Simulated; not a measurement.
ThP:

```
Th P
1.0
     0.00000    2.91200    2.91200
     2.91200    0.00000    2.91200
     2.91200    2.91200    0.00000
Th P
1 1
Direct
  0.50000 0.50000 0.50000
  0.00000 0.00000 0.00000
```

```yaml
Program: an electronic-structure code
Task: relaxation of cell and atoms
Functional: PBE
Potentials_or_basis: built-in PAW
Cutoff: "420 eV (not typed: the program's choice for these potentials)"
k_mesh: 8 × 8 × 8
Occupations: fermi-dirac, width 0.05 eV
Spin: no spin polarisation
Hubbard_terms: Th f U = 4 eV
```

At the start: volume 24.69 Å³/atom.

**Question.** How do energy, volume and symmetry change on relaxing?

**Answer.** It ends after 4 steps and the volume is 25.62 Å³/atom (+3.8 %); space group Fm-3m (No. 225, to 0.05 Å).

Step by step:
```tsv
step	energy change (eV)	largest force (eV/Å)	volume (Å³)
1	0.0000	0.0000	49.39
2	-0.0235	0.0000	51.47
3	-0.0239	0.0000	51.24
4	-0.0241	0.0000	51.24
```

Final structure:
```
CELL_PARAMETERS angstrom
0.00000 2.94798 2.94798
2.94798 0.00000 2.94798
2.94798 2.94798 0.00000
ATOMIC_POSITIONS crystal
Th 0.50000 0.50000 0.50000
P 0.00000 0.00000 0.00000
```

Caveat: the magnetic or orbital state may not be the lowest; the plane-wave basis is chosen anew once the cell has moved, so the energies of steps on either side of that aren't comparable; U without spin polarisation on a metal has little footing; the U is typed as a test and isn't derived for this compound.

Cost: the PBE+U cell relaxation behind this (2 atoms in its input) took 6.7 s of wall time on 2 threads of Arm Neoverse V1, with a peak memory of 0.36 GiB. Command: `dft run input.yaml --threads 2 --pin off --max-ram 5632MiB --backend cpu --events-out ev --progress --plain --runs-dir out`. The host was shared, and the program was a development build.
